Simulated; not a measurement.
## HPbBrO — Br-81 NMR of the central transition

Cell: a computed structure from the Materials Project (it need not be an observed phase), taken as it stands.

Space group Pnma (No. 62); a = 7.5047, b = 4.1485, c = 10.1790 Å.

```
site  Wyckoff  site symmetry       x       y       z
   H       4c            .m.  0.2981  0.2500  0.6142
  Pb       4c            .m.  0.1956  0.2500  0.9158
  Br       4c            .m.  0.0544  0.7500  0.6798
   O       4c            .m.  0.3777  0.2500  0.5383
```

One atom of each set is listed.

Level of theory: DFT, r2SCAN, plane waves and PAW, scalar-relativistic, 500 eV cutoff, Γ-centred 3×5×2 k-points, Fermi–Dirac smearing 0.02 eV.

Br-81 has I = 3/2 and Q = 257.9 mb (Pyykkö 2018); at 21.1 T its Larmor frequency is ν₀ = 243.5 MHz. Only the quadrupole interaction is simulated: positions count from each site's isotropic chemical shift, and shift anisotropy, dipolar and J coupling are left out.

Question: Give C_Q, η, the quadrupolar product P_Q = |C_Q|(1 + η²/3)^½, the second-order isotropic shift and the breadth of the pattern (static powder) for each Br site.

Answer: 

| site | first shell | C_Q (MHz) | η | P_Q (MHz) | δ_QIS (ppm) | breadth (kHz) |
| --- | --- | --- | --- | --- | --- | --- |
| Br | 5 Pb at 3.28–3.54 Å | 26.8 | 0.30 | 27.2 | -311 | 486 |

δ_QIS = −(ν_Q²/30ν₀²)[I(I+1) − 3/4](1 + η²/3) × 10⁶ ppm with ν_Q = 3|C_Q|/[2I(2I−1)]; it falls as 1/B₀² in ppm, and the breadth as 1/B₀ in kHz.

The largest force is 0.4 eV/Å, so the atoms aren't at the calculated equilibrium and relaxing them would move these values. Without spin–orbit coupling the gradients at and beside Pb can be off by some per cent, at some sites by more.

Timing: the run behind this (16 atoms in its input) took 53 s on one thread of Arm Neoverse V2. Command: `dft run input.yaml --threads 1 --pin off --max-ram 2560MiB --backend cpu --events-out ev --progress --plain --runs-dir out`. The host was shared, so the time is rough. The program was a development build.
